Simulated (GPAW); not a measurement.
# HfO2 (Fm-3m) in GPAW: settings compared

The runs below take HfO2 through equation of state, with RPBE+D3(BJ), PBEsol, BLYP+D3.

All numbers are computed with GPAW 26.7.0; they aren't measurements. Logs are shortened: lines on timing, memory, paths and dates and some standing lists are left out, and cuts for length are marked. The log counts tension as positive stress, the text compression.

## Step 1: The structure

It takes space group Fm-3m (No. 225, cubic). The conventional cell has a = 5.115 Å, b = 5.115 Å, c = 5.115 Å, α = 90.00°, β = 90.00°, γ = 90.00°. Hf (site symmetry m-3m) has 8 O at 2.21 Å as nearest neighbours. O (site symmetry -43m) has 4 Hf at 2.21 Å as nearest neighbours.

Measurements of this composition are mostly on another form, of space group No. 14.

## Step 2: Equation of state, RPBE+D3(BJ)

The input, run.py:

```python
from ase.calculators.mixing import SumCalculator
from ase.eos import EquationOfState
from ase.io import Trajectory
from ase.spacegroup import crystal
from ase.units import GPa
from dftd3.ase import DFTD3
from gpaw import GPAW, PW

# Hf 4a
# O 8c
atoms = crystal(['Hf', 'O'],
                basis=[[0.0, 0.0, 0.0],
                       [0.25, 0.25, 0.75]],
                spacegroup=225, setting=1,  # Fm-3m
                cellpar=[5.115, 5.115, 5.115, 90.0, 90.0, 90.0],
                primitive_cell=True)

traj = Trajectory('eos.traj', 'w')
volumes, energies = [], []
for x in [0.94, 0.96, 0.98, 1.0, 1.02, 1.04, 1.06]:
    a = atoms.copy()
    a.set_cell(atoms.cell * x**(1 / 3), scale_atoms=True)
    calc = GPAW(mode=PW(800),
                xc='RPBE',
                kpts={'size': (7, 7, 7), 'gamma': True},
                occupations={'name': 'fermi-dirac', 'width': 0.05},
                nbands=24,
                convergence={'density': 1e-05, 'energy': 1e-05},
                maxiter=150,
                txt=f'eos-{x:.2f}.txt')
    a.calc = SumCalculator([calc, DFTD3(method='rpbe', damping='d3bj')])
    energies.append(a.get_potential_energy())
    volumes.append(a.get_volume())
    p = -a.get_stress()[:3].mean() / GPa
    calc.write(f'eos-{x:.2f}.gpw')
    traj.write(a)
    print(f'{x:.2f} {volumes[-1]:10.4f} A^3 {energies[-1]:14.6f} eV {p:9.3f} GPa', flush=True)

v0, e0, B = EquationOfState(volumes, energies, eos='birchmurnaghan').fit()
print(f'V0 = {v0:.4f} A^3, E0 = {e0:.6f} eV, B0 = {B / GPa:.2f} GPa')
```

Potentials or basis: the program's PAW data sets (release 1.2.1) made for this functional, pw.

Run with:

```
OMP_NUM_THREADS=1 python run.py
```

Standard output:

```text
__  _  _
 | _ |_)|_||  |
 |__||  | ||/\| - 26.7.0

Input parameters:
  mode=PW(ecut=800.0),
  convergence={'density': 1e-05, 'energy': 1e-05},
  kpts=MonkhorstPack(size=(7, 7, 7), gamma=True),
  maxiter=150,
  nbands=24,
  occupations=Occupations(name='fermi-dirac', width=0.05),
  xc=XC(name='RPBE')

Diagonalizing LCAO Hamiltonian
Converting LCAO to pw mode

                   O

           O

       Hf

Atoms  # Å, Bohr magnetons
|   | symbol |        x |        y |        z |    initial magnetic moments |
|---|--------|----------|----------|----------|-----------------------------|
| 0 |     Hf | 0.000000 | 0.000000 | 0.000000 | ( 0.0000,  0.0000,  0.0000) |
| 1 |      O | 3.757937 | 3.757937 | 3.757937 | ( 0.0000,  0.0000,  0.0000) |
| 2 |      O | 1.252646 | 1.252646 | 1.252646 | ( 0.0000,  0.0000,  0.0000) |

Unit cell  # Å
| periodic |        x |        y |        z |  lengths |    angles |
|----------|----------|----------|----------|----------|-----------|
|      yes | 0.000000 | 2.505291 | 2.505291 | 3.543017 | 60.000000 |
|      yes | 2.505291 | 0.000000 | 2.505291 | 3.543017 | 60.000000 |
|      yes | 2.505291 | 2.505291 | 0.000000 | 3.543017 | 60.000000 |

Number of symmetries: 48
Symmetry operations  # r_c * U_cc + t_c -> r_c
|    | kind |            matrix            |
|----|------|------------------------------|
|  0 |  σ   |  1, 0, 0,  1, 0,-1,  1,-1, 0 |
|  1 |  C2  |  1, 0, 0,  1,-1, 0,  1, 0,-1 |
|  2 |  E   |  1, 0, 0,  0, 1, 0,  0, 0, 1 |
|  3 |  σ   |  1, 0, 0,  0, 0, 1,  0, 1, 0 |
|  4 |  C4  |  1, 0,-1,  1, 0, 0,  1,-1, 0 |
|  5 |  S6  |  1, 0,-1,  1,-1, 0,  1, 0, 0 |
|  6 |  σ   |  1, 0,-1,  0, 1,-1,  0, 0,-1 |
|  7 |  C3  |  1, 0,-1,  0, 0,-1,  0, 1,-1 |
|  8 |  S6  |  1,-1, 0,  1, 0, 0,  1, 0,-1 |
|  9 |  C4  |  1,-1, 0,  1, 0,-1,  1, 0, 0 |
| 10 |  C3  |  1,-1, 0,  0,-1, 1,  0,-1, 0 |
| 11 |  σ   |  1,-1, 0,  0,-1, 0,  0,-1, 1 |
| 12 |  σ   |  0, 1, 0,  1, 0, 0,  0, 0, 1 |
| 13 |  C4  |  0, 1, 0,  0, 1,-1, -1, 1, 0 |
| 14 |  C3  |  0, 1, 0,  0, 0, 1,  1, 0, 0 |
| 15 |  S6  |  0, 1, 0, -1, 1, 0,  0, 1,-1 |
| 16 |  C2  |  0, 1,-1,  1, 0,-1,  0, 0,-1 |
| 17 |  σ   |  0, 1,-1,  0, 1, 0, -1, 1, 0 |
| 18 |  S4  |  0, 1,-1,  0, 0,-1,  1, 0,-1 |
| 19 |  C4  |  0, 1,-1, -1, 1, 0,  0, 1, 0 |
| 20 |  C3  |  0, 0, 1,  1, 0, 0,  0, 1, 0 |
| 21 |  σ   |  0, 0, 1,  0, 1, 0,  1, 0, 0 |
| 22 |  S6  |  0, 0, 1,  0,-1, 1, -1, 0, 1 |
| 23 |  C4  |  0, 0, 1, -1, 0, 1,  0,-1, 1 |
| 24 |  S4  |  0, 0,-1,  1, 0,-1,  0, 1,-1 |
| 25 |  C3  |  0, 0,-1,  0, 1,-1,  1, 0,-1 |
| 26 |  C2  |  0, 0,-1,  0,-1, 0, -1, 0, 0 |
| 27 |  S6  |  0, 0,-1, -1, 0, 0,  0,-1, 0 |
| 28 |  S4  |  0,-1, 1,  1,-1, 0,  0,-1, 0 |
| 29 |  C4  |  0,-1, 1,  0, 0, 1, -1, 0, 1 |
| 30 |  C2  |  0,-1, 1,  0,-1, 0,  1,-1, 0 |
| 31 |  σ   |  0,-1, 1, -1, 0, 1,  0, 0, 1 |
| 32 |  C3  |  0,-1, 0,  1,-1, 0,  0,-1, 1 |
| 33 |  S6  |  0,-1, 0,  0, 0,-1, -1, 0, 0 |
| 34 |  S4  |  0,-1, 0,  0,-1, 1,  1,-1, 0 |
| 35 |  C2  |  0,-1, 0, -1, 0, 0,  0, 0,-1 |
| 36 |  C2  | -1, 1, 0,  0, 1, 0,  0, 1,-1 |
| 37 |  S6  | -1, 1, 0,  0, 1,-1,  0, 1, 0 |
| 38 |  S4  | -1, 1, 0, -1, 0, 1, -1, 0, 0 |
| 39 |  C3  | -1, 1, 0, -1, 0, 0, -1, 0, 1 |
| 40 |  S6  | -1, 0, 1,  0, 0, 1,  0,-1, 1 |
| 41 |  C2  | -1, 0, 1,  0,-1, 1,  0, 0, 1 |
| 42 |  C3  | -1, 0, 1, -1, 1, 0, -1, 0, 0 |
| 43 |  S4  | -1, 0, 1, -1, 0, 0, -1, 1, 0 |
| 44 |  C2  | -1, 0, 0,  0, 0,-1,  0,-1, 0 |
| 45 |  i   | -1, 0, 0,  0,-1, 0,  0, 0,-1 |
| 46 |  σ   | -1, 0, 0, -1, 1, 0, -1, 0, 1 |
| 47 |  C2  | -1, 0, 0, -1, 0, 1, -1, 1, 0 |

BZ-sampling:
  Number of BZ points: 343
  Number of IBZ points: 20

  Monkhorst-Pack size: [7, 7, 7]
  Monkhorst-Pack shift: [0, 0, 0]

K-points  # in reciprocal-cell coordinates
|     |                                coordinates |     weight |
|-----|--------------------------------------------|------------|
|   0 | (  0.00000000,   0.00000000,   0.00000000) | 0.00291545 |
|   1 | (  0.14285714,   0.14285714,   0.00000000) | 0.01749271 |
|   2 | (  0.14285714,   0.14285714,   0.14285714) | 0.02332362 |
|   3 | (  0.28571429,   0.14285714,   0.14285714) | 0.03498542 |
|   4 | (  0.28571429,   0.28571429,   0.00000000) | 0.01749271 |
|   5 | (  0.28571429,   0.28571429,   0.14285714) | 0.06997085 |
|   6 | (  0.28571429,   0.28571429,   0.28571429) | 0.02332362 |
|   7 | (  0.42857143,  -0.28571429,  -0.28571429) | 0.03498542 |
|   8 | (  0.42857143,   0.28571429,  -0.42857143) | 0.13994169 |
|   9 | (  0.42857143,   0.28571429,  -0.28571429) | 0.06997085 |
| ... |                                            |            |
|  19 | (  0.42857143,   0.42857143,   0.42857143) | 0.02332362 |

Plane wave coefficients: 1639
Cutoff: 800.0 eV

Spin-components: 1 (collinear spins)
Bands:           24
Projectors:      16
Spin-degeneracy: 2
Datatype:        complex128

Parallelization:
  kpt:    1
  domain: 1
  band:   1

Density:
  Valence electrons: 24.0
  Components: 1
  Grid points: [24 24 24]
  Charge: 0.0  # |e|

Potential:
  Grid points: [24 24 24]

species:
  Hf:
    name:    Hafnium
    Z:       72.0
    valence: 12
    core:    60
    charge:  0.0  # [|e|]
    compensation charges:
      type: gauss
      rc: 0.41  # [Å]
      lmax: 2
    cutoffs:
      filter: 2.36  # [Å]
      core: 4.02  # [Å]
    projectors
    | kind |    occ | energy [eV] | rcut [Å] |
    |------|--------|-------------|----------|
    |   5s |  2.000 |     -66.835 |    1.397 |
    |   6s |  2.000 |      -5.043 |    1.397 |
    |   5p |  6.000 |     -35.601 |    1.307 |
    |   6p |  0.000 |      -1.407 |    1.307 |
    |   5d |  2.000 |      -2.651 |    1.334 |
    |    d |        |      24.560 |    1.334 |

    Using partial waves for Hf as LCAO basis

  O:
    name:    Oxygen
    Z:       8.0
    valence: 6
    core:    2
    charge:  0.0  # [|e|]
    compensation charges:
      type: gauss
      rc: 0.21  # [Å]
      lmax: 2
    cutoffs:
      filter: 1.17  # [Å]
      core: 0.83  # [Å]
    projectors
    | kind |    occ | energy [eV] | rcut [Å] |
    |------|--------|-------------|----------|
    |   2s |  2.000 |     -24.041 |    0.688 |
    |   2p |  4.000 |      -8.984 |    0.598 |
    |    s |        |       3.170 |    0.688 |
    |    p |        |      18.228 |    0.598 |
    |    d |        |       0.000 |    0.619 |

    Using partial waves for O as LCAO basis

Reference energy: -413984.881668  # eV

eigensolver:
  PPCG
  Converge bands: occupied
  niter=2

density mixing:
  MSR1-Mixer
  Pratt-step length: 0.05
  Maximum mixing coefficient: 0.75
  Old densities: 10
  SVD Regularization: 0.005
  Good broyden scale: 1.0
  Trust region scale: 1.0
  Backstep threshold: 4.0
  History deletion threshold: 6.0
  Fourier metric: weight=20.0, sigma=0.015

occupation numbers:
  Fermi-Dirac:
    width: 0.0500  # eV

poisson solver:
  ecut: 6400.0  # eV

xc functional:
  name: RPBE with 2 nearest neighbor stencil

convergence criteria:
[... 6 lines left out ...]
|iter     | |      energy | eigst |  dens |
|---------|-|-------------|-------|-------|
|iter:   1| |  -30.711281 | +0.07 |       |
|iter:   2| |  -29.596455 | -2.16 | -0.81 |
|iter:   3| |  -26.614680 | -1.07 | -0.86 |
|iter:   4| |  -26.628466 | -2.76 | -1.47 |
|iter:   5| |  -26.649574 | -3.12 | -1.72 |
|iter:   6| |  -26.649509 | -5.11 | -2.84 |
|iter:   7| |  -26.649568c| -5.74 | -3.30 |
|iter:   8| |  -26.649578c| -6.64 | -3.77 |
|iter:   9| |  -26.649578c| -8.33c| -4.65 |
|iter:  10| |  -26.649578c| -7.66c| -5.16c|

Converged in 10 steps
Energy contributions relative to reference atoms: (reference = -413984.881668)

Energy contributions:
  Kinetic:          36.313497
  Coulomb:         -37.937875
  Zero:              0.370949
  External:          0.000000
  Xc:              -25.396148
  Entropy:          -0.000000
  Spinorbit:         0.000000
  ----------------------------
  Free energy:     -26.649578
  Extrapolated:    -26.649578

dipole moment: (-18.205689, -18.205689, -18.205689)  # |e|*Ang

Fermi level: 9.957
Eigenvalues  # (at kpt = [0.000, 0.000, 0.000])
| band index |      eig [eV] | occ [0-2] |
|------------|---------------|-----------|
|          0 |       -51.887 |     2.000 |
|        ... |               |           |
|          4 |        -9.948 |     2.000 |
|          5 |        -6.778 |     2.000 |
|          6 |         3.490 |     2.000 |
|          7 |         3.490 |     2.000 |
|          8 |         3.490 |     2.000 |
|          9 |         8.429 |     2.000 |
[... 8 lines left out ...]
|         18 |        23.692 |     0.000 |
|         19 |        23.692 |     0.000 |
|        ... |               |           |
|         23 |        34.492 |     0.000 |

Gap: 4.110 eV
Transition (v -> c):
  (s=0, k=15, n=11, [0.43, 0.43, -0.14]) -> (s=0, k=0, n=12, [0.00, 0.00, 0.00])
Direct/indirect transitions are different
Direct gap: 4.358 eV
Transition at: (s=0, k=15, n=11, [0.43, 0.43, -0.14])

Stress tensor  # eV/Ang^3
|         x |         y |         z |
|-----------|-----------|-----------|
| -0.127243 | -0.000000 | -0.000000 |
| -0.000000 | -0.127243 |  0.000000 |
| -0.000000 |  0.000000 | -0.127243 |

# Writing to eos-0.94.gpw (mode='')
```

Wall time 2.3 min (1 thread of Arm Neoverse V1, shared host); peak memory 0.27 GiB.

What came out:

| Quantity | Value |
| --- | --- |
| Equilibrium volume | 10.35 Å³/atom (rough: see the caveat) |
| Bulk modulus | 298 GPa (rough) |

Energy against volume, from the lowest point:
```csv
volume (Å³/atom),energy (meV/atom)
10.483,0.00
10.706,9.16
10.929,25.80
11.152,49.05
11.375,78.19
11.598,112.56
11.821,151.65
```

Caveat: the minimum lies near or beyond the end of the volumes run.

## Step 3: Equation of state, PBEsol

The input, run.py:

```python
from ase.eos import EquationOfState
from ase.io import Trajectory, read
from ase.units import GPa
from gpaw import GPAW, PW, setup_paths

setup_paths.insert(0, '.')

atoms = read('POSCAR')

traj = Trajectory('eos.traj', 'w')
volumes, energies = [], []
for x in [0.94, 0.96, 0.98, 1.0, 1.02, 1.04, 1.06]:
    a = atoms.copy()
    a.set_cell(atoms.cell * x**(1 / 3), scale_atoms=True)
    calc = GPAW(mode=PW(800),
                xc='PBEsol',
                kpts={'size': (7, 7, 7), 'gamma': True},
                occupations={'name': 'fermi-dirac', 'width': 0.05},
                nbands=24,
                convergence={'density': 1e-05, 'energy': 1e-05},
                maxiter=150,
                txt=f'eos-{x:.2f}.txt')
    a.calc = calc
    energies.append(a.get_potential_energy(force_consistent=True))
    volumes.append(a.get_volume())
    p = -a.get_stress()[:3].mean() / GPa
    calc.write(f'eos-{x:.2f}.gpw')
    traj.write(a)
    print(f'{x:.2f} {volumes[-1]:10.4f} A^3 {energies[-1]:14.6f} eV {p:9.3f} GPa', flush=True)

v0, e0, B = EquationOfState(volumes, energies, eos='birchmurnaghan').fit()
print(f'V0 = {v0:.4f} A^3, E0 = {e0:.6f} eV, B0 = {B / GPa:.2f} GPa')
```

The input, POSCAR:

```
HfO2
1.0
    0.0000000000      2.5575000000      2.5575000000
    2.5575000000      0.0000000000      2.5575000000
    2.5575000000      2.5575000000      0.0000000000
Hf O
1 2
Direct
    0.0000000000      0.0000000000      0.0000000000
    0.7500000000      0.7500000000      0.7500000000
    0.2500000000      0.2500000000      0.2500000000
```

Potentials or basis: PAW data sets generated in the run's folder for this functional, pw.

Run with:

```
gpaw-setup -f PBEsol Hf O
OMP_NUM_THREADS=1 python run.py
```

It took 2.3 min on 1 thread of Arm Neoverse V1, shared host; peak memory 0.24 GiB.

The run converged. Its results:

```
Equilibrium volume                      : 10.70 Å³/atom
Bulk modulus                            : 271 GPa
Pressure derivative of the bulk modulus : 4.3
```

Energy against volume, from the lowest point:
```csv
volume (Å³/atom),energy (meV/atom)
10.483,3.98
10.706,0.00
10.929,3.91
11.152,14.85
11.375,32.06
11.598,54.89
11.821,82.83
```

The run has no spin-orbit coupling, so splittings on Hf are missing.

## Step 4: Equation of state, BLYP+D3

run.py: that of step 3 with these lines changed.

```diff
@@ -1,4 +1,7 @@
+from ase.calculators.mixing import SumCalculator
 from ase.eos import EquationOfState
-from ase.io import Trajectory, read
+from ase.io import Trajectory
+from ase.spacegroup import crystal
 from ase.units import GPa
+from dftd3.ase import DFTD3
 from gpaw import GPAW, PW, setup_paths
@@ -7,3 +10,10 @@
 
-atoms = read('POSCAR')
+# Hf 4a
+# O 8c
+atoms = crystal(['Hf', 'O'],
+                basis=[[0.0, 0.0, 0.0],
+                       [0.25, 0.25, 0.75]],
+                spacegroup=225, setting=1,  # Fm-3m
+                cellpar=[5.115, 5.115, 5.115, 90.0, 90.0, 90.0],
+                primitive_cell=True)
 
@@ -15,3 +25,3 @@
     calc = GPAW(mode=PW(800),
-                xc='PBEsol',
+                xc='BLYP',
                 kpts={'size': (7, 7, 7), 'gamma': True},
@@ -20,6 +30,7 @@
                 convergence={'density': 1e-05, 'energy': 1e-05},
+                eigensolver='davidson',
                 maxiter=150,
                 txt=f'eos-{x:.2f}.txt')
-    a.calc = calc
-    energies.append(a.get_potential_energy(force_consistent=True))
+    a.calc = SumCalculator([calc, DFTD3(method='blyp', damping='d3zero')])
+    energies.append(a.get_potential_energy())
     volumes.append(a.get_volume())
```

Potentials or basis: PAW data sets generated in the run's folder for this functional, pw.

Run with:

```
gpaw-setup -f BLYP Hf O
OMP_NUM_THREADS=1 python run.py
```

Standard output:

```text
__  _  _
 | _ |_)|_||  |
 |__||  | ||/\| - 26.7.0

Input parameters:
  mode=PW(ecut=800.0),
  convergence={'density': 1e-05, 'energy': 1e-05},
  eigensolver=Davidson(niter=2),
  kpts=MonkhorstPack(size=(7, 7, 7), gamma=True),
  maxiter=150,
  nbands=24,
  occupations=Occupations(name='fermi-dirac', width=0.05),
  xc=XC(name='BLYP')

Diagonalizing LCAO Hamiltonian
Converting LCAO to pw mode

                   O

           O

       Hf

Atoms  # Å, Bohr magnetons
|   | symbol |        x |        y |        z |    initial magnetic moments |
|---|--------|----------|----------|----------|-----------------------------|
| 0 |     Hf | 0.000000 | 0.000000 | 0.000000 | ( 0.0000,  0.0000,  0.0000) |
| 1 |      O | 3.757937 | 3.757937 | 3.757937 | ( 0.0000,  0.0000,  0.0000) |
| 2 |      O | 1.252646 | 1.252646 | 1.252646 | ( 0.0000,  0.0000,  0.0000) |

Unit cell  # Å
| periodic |        x |        y |        z |  lengths |    angles |
|----------|----------|----------|----------|----------|-----------|
|      yes | 0.000000 | 2.505291 | 2.505291 | 3.543017 | 60.000000 |
|      yes | 2.505291 | 0.000000 | 2.505291 | 3.543017 | 60.000000 |
|      yes | 2.505291 | 2.505291 | 0.000000 | 3.543017 | 60.000000 |

Number of symmetries: 48
Symmetry operations  # r_c * U_cc + t_c -> r_c
|    | kind |            matrix            |
|----|------|------------------------------|
|  0 |  σ   |  1, 0, 0,  1, 0,-1,  1,-1, 0 |
|  1 |  C2  |  1, 0, 0,  1,-1, 0,  1, 0,-1 |
|  2 |  E   |  1, 0, 0,  0, 1, 0,  0, 0, 1 |
[... 158 lines left out ...]
  History deletion threshold: 6.0
  Fourier metric: weight=20.0, sigma=0.015

occupation numbers:
  Fermi-Dirac:
    width: 0.0500  # eV

poisson solver:
  ecut: 6400.0  # eV

xc functional:
  name: BLYP with 2 nearest neighbor stencil

convergence criteria:
[... 6 lines left out ...]
|iter     | |      energy | eigst |  dens |
|---------|-|-------------|-------|-------|
|iter:   1| |  -31.418479 | +0.11 |       |
|iter:   2| |  -30.130648 | -1.41 | -0.78 |
|iter:   3| |  -26.681561 | -1.01 | -0.83 |
|iter:   4| |  -26.668350 | -2.98 | -1.45 |
|iter:   5| |  -26.671891 | -3.12 | -1.71 |
|iter:   6| |  -26.671706 | -4.95 | -2.86 |
|iter:   7| |  -26.671738c| -5.68 | -3.29 |
|iter:   8| |  -26.671741c| -6.73 | -3.87 |
|iter:   9| |  -26.671741c| -8.05c| -4.85 |
|iter:  10| |  -26.671741c| -9.49c| -5.49c|

Converged in 10 steps
Energy contributions relative to reference atoms: (reference = -413997.049343)

Energy contributions:
  Kinetic:          40.014266
  Coulomb:         -40.781692
  Zero:              0.189887
  External:          0.000000
  Xc:              -26.094202
  Entropy:          -0.000000
  Spinorbit:         0.000000
  ----------------------------
  Free energy:     -26.671741
  Extrapolated:    -26.671741

dipole moment: (-18.275396, -18.275396, -18.275396)  # |e|*Ang

Fermi level: 10.476
Eigenvalues  # (at kpt = [0.000, 0.000, 0.000])
| band index |      eig [eV] | occ [0-2] |
|------------|---------------|-----------|
|          0 |       -51.681 |     2.000 |
|        ... |               |           |
|          4 |        -9.579 |     2.000 |
|          5 |        -6.404 |     2.000 |
|          6 |         3.734 |     2.000 |
|          7 |         3.734 |     2.000 |
|          8 |         3.734 |     2.000 |
|          9 |         8.629 |     2.000 |
[... 8 lines left out ...]
|         18 |        23.979 |     0.000 |
|         19 |        23.979 |     0.000 |
|        ... |               |           |
|         23 |        34.892 |     0.000 |

Gap: 4.087 eV
Transition (v -> c):
  (s=0, k=15, n=11, [0.43, 0.43, -0.14]) -> (s=0, k=0, n=12, [0.00, 0.00, 0.00])
Direct/indirect transitions are different
Direct gap: 4.345 eV
Transition at: (s=0, k=15, n=11, [0.43, 0.43, -0.14])

Stress tensor  # eV/Ang^3
|         x |         y |         z |
|-----------|-----------|-----------|
| -0.122338 |  0.000000 |  0.000000 |
|  0.000000 | -0.122338 | -0.000000 |
|  0.000000 | -0.000000 | -0.122338 |

# Writing to eos-0.94.gpw (mode='')
```

eos-0.98.txt:

```text
SCF iterations
|iter     | |      energy | eigst |  dens |
|---------|-|-------------|-------|-------|
|iter:   1| |  -31.541439 | +0.10 |       |
|iter:   2| |  -30.232857 | -1.43 | -0.78 |
|iter:   3| |  -26.796576 | -1.02 | -0.83 |
|iter:   4| |  -26.780620 | -2.92 | -1.44 |
|iter:   5| |  -26.784332 | -3.04 | -1.69 |
[... 51 lines left out ...]
Direct/indirect transitions are different
Direct gap: 4.207 eV
Transition at: (s=0, k=15, n=11, [0.43, 0.43, -0.14])

Stress tensor  # eV/Ang^3
|         x |         y |         z |
|-----------|-----------|-----------|
| -0.045801 |  0.000000 | -0.000000 |
|  0.000000 | -0.045801 | -0.000000 |
| -0.000000 | -0.000000 | -0.045801 |

# Writing to eos-0.98.gpw (mode='')
```

It took 1.9 min on 1 thread of Arm Neoverse V1, shared host; peak memory 0.27 GiB.

What came out:

| Quantity | Value |
| --- | --- |
| Equilibrium volume | 10.95 Å³/atom |
| Bulk modulus | 251 GPa |
| Pressure derivative of the bulk modulus | 4.9 (rough: it moves with the points fitted) |

Energy against volume, from the lowest point:
```
volume (Å³/atom)  energy (meV/atom)
          10.483              16.71
          10.706               4.31
          10.929               0.00
          11.152               2.87
          11.375              12.17
          11.598              27.20
          11.821              47.10
```

The run has no spin-orbit coupling, so splittings on Hf are missing.

## Step 5: Overview

| level | potentials or basis | eigensolver | V0 of scaled cells (Å³/atom) | B0 (GPa) |
| --- | --- | --- | --- | --- |
| RPBE+D3(BJ) | the program's PAW data sets (release 1.2.1) made for this functional, pw | - | - | - |
| PBEsol | PAW data sets generated in the run's folder for this functional, pw | - | 10.70 | 271 |
| BLYP+D3 | PAW data sets generated in the run's folder for this functional, pw | davidson | 10.95 | 251 |

Alike in all rows: task equation of state; no spin polarisation; cell as given; k mesh 7 × 7 × 7; cutoff (eV) 800; smearing fermi-dirac 0.05 eV.

Caveats: the minimum lies near or beyond the end of the volumes run (some runs).

Absolute energies hang on the potentials; compare differences alone.
